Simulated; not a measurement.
# SrNi2As2: the effect of target pressure

Crystal: SrNi2As2.

```xyz
5
Lattice="-2.0366 2.0366 5.4956 2.0366 -2.0366 5.4956 2.0366 2.0366 -5.4956" Properties=species:S:1:pos:R:3 pbc="T T T"
Sr    0.0000    0.0000    0.0000
As    0.0000    0.0000    3.8989
As    0.0000    0.0000    7.0923
Ni    2.0366    0.0000    2.7478
Ni    0.0000    2.0366    2.7478
```

The cell is a database's computed one.

Alike in all runs:

* Program: an electronic-structure code
* Task: relaxation of cell and atoms
* Functional: PBEsol
* Potentials or basis: built-in PAW
* Cutoff: 420 eV (not typed: the program's choice for these potentials)
* k mesh: 9 × 9 × 9
* Occupations: fermi-dirac, width 0.05 eV
* Spin: collinear spin, ferromagnetic start
* Starting moments: [0.0, 0.0, 0.0, 1.0, 1.0] μB

Each run relaxes the cell or the atoms first.

| target pressure | relaxed volume (Å³/atom) |
| --- | --- |
| 0 GPa | ? |
| 2 GPa | 16.73 |
| 5 GPa | 16.24 |
| 10 GPa | 15.60 |
| 20 GPa | 14.66 |
| 30 GPa | 13.95 |

What does the run with target pressure 0 GPa give?

Relaxed volume 17.14 Å³/atom.

Worked out: In Murnaghan's law V^(-B') rises as a straight line in P. The other rows fit best with B' = 4.7, V0 = 17.08 Å³/atom and B0 = 89 GPa, which gives 17.08 Å³/atom at 0 GPa, against the run's 17.14.

Caveats: the plane-wave basis is chosen anew once the cell has moved, so the energies of steps on either side of that aren't comparable; the PAW data sets come from PBE, with cores solved anew for the run's functional, which leaves a small shift of forces and pressure; the starting moments weren't kept; the volume moved by over 15 % (some runs).

Run times: 6 timed runs behind this (PBEsol cell relaxation; inputs of 5 atoms) took 3.4 to 3.9 min of wall time each (median 3.7 min), on 2 threads of Arm Neoverse V2. Launch command: `dft run input.yaml --threads 2 --pin off --max-ram 5632MiB --backend cpu --events-out ev --progress --plain --runs-dir out`. The hosts were shared, and the program was a development build.
